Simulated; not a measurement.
# How much do the gradients of BAs with vanadium replacing B depend on the method?

Cell: a supercell of BAs (zinc blende type, F-43m) built from a COD entry, with the ions relaxed around the defect (PBE).

Space group F-43m (No. 216); a = 14.3310 Å.

| site | Wyckoff | site symmetry | x | y | z |
| --- | --- | --- | --- | --- | --- |
| V | 4a | -43m | 0.0000 | 0.0000 | 0.0000 |
| B2 | 48h | ..m | 0.1687 | 0.0008 | 0.1687 |
| B5 | 16e | .3m | 0.3334 | 0.8334 | 0.1666 |
| B9 | 16e | .3m | 0.6666 | 0.6666 | 0.3334 |
| B15 | 24f | 2.mm | 0.5000 | 0.6666 | 0.5000 |
| As28 | 16e | .3m | 0.0927 | 0.9073 | 0.0927 |
| As29 | 24g | 2.mm | 0.2500 | 0.9169 | 0.2500 |
| As33 | 48h | ..m | 0.5833 | 0.7496 | 0.4167 |
| As41 | 16e | .3m | 0.4167 | 0.5833 | 0.4167 |
| As54 | 4c | -43m | 0.7500 | 0.2500 | 0.7500 |

One atom of each set is listed; the run and its k-mesh use a cell of 54 atoms with edges of 10.13, 10.13, 10.13 Å.

First run. Level of theory: DFT, PBE, plane waves and PAW, scalar-relativistic, collinear spin, 420 eV cutoff, Γ-centred 2×2×2 k-points, Fermi–Dirac smearing 0.01 eV, cell charge +1. Start moments as typed (μB): 1 on each V, none on the rest.

```
site  V_zz (10²¹ V/m²)     η  m (μB)
   V              0.00     –    1.19
  B2              0.19  0.25    0.01
  B5            -0.041  0.00    0.01
As28            -12.78  0.00   -0.01
As29             -0.80  0.59    0.00
As33              0.99  0.46    0.00
As41             0.023  0.00    0.00
```

Second run. The same atoms and settings, except that a Hubbard term is added (U = 3.1 eV on V d).

**Question.** What does the second run give?

**Answer.** 

| site | V_zz | η | change of V_zz | m (μB) |
| --- | --- | --- | --- | --- |
| V | 0.00 | – | 0.00 | 1.84 |
| B2 | -0.10 | 0.75 | – | 0.01 |
| B5 | -0.020 | 0.00 | +0.02 | 0.00 |
| As28 | -15.26 | 0.00 | -2.48 | -0.02 |
| As29 | 1.24 | 0.24 | – | 0.00 |
| As33 | 0.76 | 0.37 | -0.23 | 0.00 |
| As41 | 0.057 | 0.00 | +0.03 | 0.00 |

The largest change of V_zz along a kept axis is on As28, from -12.78 to -15.26. In per cent, |V_zz| changes by +19 on As (all sites that start above 2). On As29, B2 the largest principal value lies along another axis in the second run, so the two V_zz can't be compared directly. Other sites with |V_zz| of 0.02 or less aren't listed. The absolute magnetisation of the cell goes from 2.0 to 2.8 μB.

The defect repeats with the cell of 54 atoms, so it feels its images: sites between two images don't show the values beside a lone defect, and zeros or small values of η there can come from the images' arrangement. The relaxation keeps the site symmetry -43m of the start, so the impurity can't leave its site; a distortion that would localise the partly filled state isn't explored. A uniform background compensates the cell's charge. The defect cell has no gap above 0.1 eV on its mesh, so the values can hang on the smearing and the k-mesh.
For the first run: The cell keeps the host's lattice, where the PBE pressure is 6 GPa (in a charged cell this depends on the convention for the mean potential).
For the second run: The cell keeps the host's lattice, where the PBE+U pressure is 7 GPa (in a charged cell this depends on the convention for the mean potential).

Of two timed runs behind this (inputs of 54 atoms), the shorter took 96 s of wall time and the longer 3.3 min, on 4 threads of Arm Neoverse V2. Launch command: `dft run input.yaml --threads 4 --pin off --max-ram 10240MiB --backend cpu --events-out ev --progress --plain --runs-dir out`. The machines were shared, and the program was a development build.
